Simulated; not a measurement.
The system is BaCd2As2.

```
Ba Cd As
1.0
     4.56045    0.00000    0.00000
    -2.28023    3.94947    0.00000
     0.00000    0.00000    7.75629
Ba Cd As
1 2 2
Direct
  0.00000 0.00000 0.00000
  0.33333 0.66667 0.62900
  0.66667 0.33333 0.37100
  0.33333 0.66667 0.26484
  0.66667 0.33333 0.73516
```

The cell is a database's computed one.

- Program: an electronic-structure code
- Task: relaxation of cell and atoms
- Functional: PBEsol
- Potentials or basis: built-in PAW
- Cutoff: 420 eV (not typed: the program's choice for these potentials)
- k mesh: 7 × 7 × 4
- Occupations: fermi-dirac, width 0.05 eV
- Spin: no spin polarisation

At the start: volume 27.94 Å³/atom.

Problem. Where does the relaxation end?

Solution. It ends after 5 steps and the volume is 26.62 Å³/atom (-4.7 %); space group P-3m1 (No. 164, to 0.05 Å).

The path:
| step | energy change (eV) | largest force (eV/Å) | volume (Å³) |
| --- | --- | --- | --- |
| 1 | 0.0000 | 0.0265 | 139.70 |
| 2 | -0.0402 | 0.1023 | 130.99 |
| 3 | -0.0490 | 0.0058 | 133.27 |
| 4 | -0.0491 | 0.0020 | 133.11 |
| 5 | -0.0482 | 0.0021 | 133.11 |

Final structure:
```xyz
5
Lattice="4.4971 0.0000 0.0000 -2.2486 3.8946 0.0000 0.0000 0.0000 7.5998" Properties=species:S:1:pos:R:3 pbc="T T T"
Ba    0.0000    0.0000    0.0000
Cd    0.0000    2.5964    4.7862
Cd    2.2486    1.2982    2.8136
As    0.0000    2.5964    1.9866
As    2.2486    1.2982    5.6132
```

Caveat: the plane-wave basis is chosen anew once the cell has moved, so the energies of steps on either side of that aren't comparable; the PAW data sets come from PBE, with cores solved anew for the run's functional, which leaves a small shift of forces and pressure.

Run time: the PBEsol cell relaxation behind this (5 atoms in its input) needed 16 s on 2 threads of Intel Xeon 6975P-C (Granite Rapids), with a peak memory of 0.6 GiB. Launch command: `dft run input.yaml --threads 2 --pin off --max-ram 5632MiB --backend cpu --events-out ev --progress --plain --runs-dir out`. The host was shared with other jobs. The program was a development build.
